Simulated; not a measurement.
# ReB2

Computed with an electronic-structure code (plane waves, PAW, 420 eV cutoff): PBE, scalar-relativistic, no spin polarisation, Γ-centred 12×12×4 mesh, 0.05 eV Gaussian smearing. The datasets are the program's generated set soft_2.

```cif
data_structure
_symmetry_space_group_name_H-M 'P6_3/mmc'
_symmetry_Int_Tables_number 194
_cell_length_a 2.9094
_cell_length_b 2.9094
_cell_length_c 7.4989
_cell_angle_alpha 90.000
_cell_angle_beta 90.000
_cell_angle_gamma 120.000
_cell_volume 54.97
loop_
_atom_site_label
_atom_site_type_symbol
_atom_site_symmetry_multiplicity
_atom_site_Wyckoff_symbol
_atom_site_fract_x
_atom_site_fract_y
_atom_site_fract_z
_atom_site_occupancy
Re1 Re 2 c 0.33333 0.66667 0.25000 1
B1 B 4 f 0.33333 0.66667 0.54759 1
```

The chain of runs began from a cell as deposited in COD, expanded in volume.

Question: Which orbitals carry the states at the Fermi level, and how many states are there?

Answer: Within 0.1 eV of it: Re 5d 79 %, B 2p 19 % (shares among the projected shells). The density of states at the Fermi level is about 1.3 states/eV per cell, averaged over 0.3 eV.

Density of states (tetrahedra, averaged over 0.3 eV; states/eV per cell of 6 atoms; energy in eV from the Fermi level; projections on Löwdin-orthogonalised atomic orbitals, summed over sites):

```
    E  total  Re 5d  B 2p  B 2s  Re 6s  Re 5p
-5.80   1.70   0.74  0.74  0.15   0.04   0.02
-5.50   2.32   1.21  0.91  0.13   0.04   0.02
-5.20   2.71   1.32  1.13  0.14   0.07   0.03
-4.90   2.95   1.45  1.25  0.15   0.05   0.03
-4.60   3.59   1.86  1.50  0.15   0.04   0.03
-4.30   3.04   1.56  1.29  0.12   0.03   0.03
-4.00   4.11   1.98  1.84  0.17   0.06   0.05
-3.70   4.47   2.13  2.04  0.17   0.06   0.05
-3.40   3.51   1.62  1.69  0.09   0.04   0.04
-3.10   3.11   1.75  1.23  0.05   0.04   0.03
-2.80   3.96   2.38  1.39  0.05   0.07   0.04
-2.50   4.89   3.13  1.49  0.06   0.08   0.05
-2.20   3.93   2.17  1.49  0.09   0.07   0.05
-1.90   3.05   1.50  1.36  0.06   0.04   0.04
-1.60   1.77   0.89  0.75  0.05   0.02   0.02
-1.30   0.48   0.32  0.14  0.01   0.00   0.00
-1.00   1.37   1.08  0.26  0.01   0.01   0.00
-0.70   1.62   1.31  0.28  0.00   0.01   0.00
-0.40   2.05   1.70  0.32  0.01   0.01   0.00
-0.10   1.50   1.20  0.27  0.01   0.01   0.00
 0.20   1.06   0.78  0.24  0.01   0.01   0.00
 0.50   0.93   0.66  0.24  0.01   0.01   0.00
 0.80   0.90   0.62  0.24  0.02   0.01   0.00
 1.10   0.87   0.59  0.24  0.02   0.01   0.00
 1.40   1.11   0.71  0.32  0.04   0.01   0.00
 1.70   1.81   1.13  0.56  0.05   0.03   0.00
 2.00   1.88   1.20  0.57  0.05   0.03   0.00
 2.30   2.06   1.36  0.57  0.05   0.04   0.00
 2.60   3.06   2.14  0.74  0.08   0.06   0.00
 2.90   3.24   2.21  0.80  0.11   0.06   0.00
 3.20   1.80   1.20  0.45  0.07   0.04   0.00
 3.50   2.08   1.33  0.57  0.09   0.04   0.00
 3.80   2.36   1.42  0.73  0.11   0.04   0.00
 4.10   2.81   1.57  0.94  0.16   0.06   0.00
 4.40   3.03   1.54  1.03  0.26   0.09   0.00
 4.70   2.23   1.05  0.85  0.23   0.03   0.00
 5.00   1.66   0.69  0.61  0.29   0.01   0.00
```

These numbers lack spin–orbit coupling.

Timing: a run of the PBE single point behind this (6 atoms in its input) took 21 s on 4 threads of Arm Neoverse V2, with a peak memory of 0.45 GiB. Launch command: `dft run input.yaml --threads 4 --pin off --max-ram 7168MiB --backend cpu --events-out ev --progress --plain --runs-dir out`. The host was shared, so the time is rough. The program was a development build.
